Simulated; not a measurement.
Crystal: ScGa3.

```
CELL_PARAMETERS angstrom
4.09500 0.00000 0.00000
0.00000 4.09500 0.00000
0.00000 0.00000 4.09500
ATOMIC_POSITIONS crystal
Ga 0.50000 0.50000 0.00000
Ga 0.50000 0.00000 0.50000
Ga 0.00000 0.50000 0.50000
Sc 0.00000 0.00000 0.00000
```

Base run:

- Program: an electronic-structure code
- Functional: r2SCAN
- Potentials or basis: all-electron LAPW, scalar-relativistic
- Cutoff: 197 eV (chosen from the basis error)
- Basis error allowed: 0.002 eV/atom
- k mesh: 7 × 7 × 7
- Occupations: fermi-dirac, width 0.05 eV
- Spin: no spin polarisation

Its results: pressure -1.3 GPa.

The run is repeated on the same cell with these changes: functional from r2SCAN to PBEsol. What comes out?

Pressure -2.6 GPa.

Run times: of two timed runs behind this (inputs of 4 atoms), the shorter needed 16 s of wall time and the longer 19 s, on 2 threads of AMD EPYC (Zen 3). The hosts were shared, so the times are rough. The program was a development build.
